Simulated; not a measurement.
The system is CuO.

```xyz
6
Lattice="4.1609 0.0000 0.0000 0.0000 4.1609 0.0000 0.0000 0.0000 3.8876" Properties=species:S:1:pos:R:3 pbc="T T T"
Cu    2.0805    0.0000    1.9438
Cu    0.0000    2.0805    1.9438
Cu    0.0000    0.0000    0.0000
O     0.0000    0.0000    1.9438
O     2.0805    0.0000    0.0000
O     0.0000    2.0805    0.0000
```

Measurements of this composition are mostly on another form, of space group No. 15.

Program: an electronic-structure code. Alike in all runs: level PBE; no spin polarisation; cell as given; smearing fermi-dirac 0.05 eV. Hardware: 2 threads of Arm Neoverse V1, on a shared host.

Q: Order these runs on this cell by their wall time, lowest first.
A. task band structure; potentials or basis built-in PAW; k mesh 7 × 7 × 7; cutoff (eV) 420; points for each segment of the path 14
B. task single point; potentials or basis built-in PAW; k mesh 5 × 5 × 5; cutoff (eV) 420
C. task band structure; potentials or basis PseudoDojo standard (PBE files); k mesh 7 × 7 × 7; cutoff (eV) 1252; points for each segment of the path 14

A: B (2 s), A (14 s), C (38 s).

Caveats: an odd number of electrons without spin polarisation forces a metal; a magnetic or distorted state may lie lower; the run has no spin polarisation.
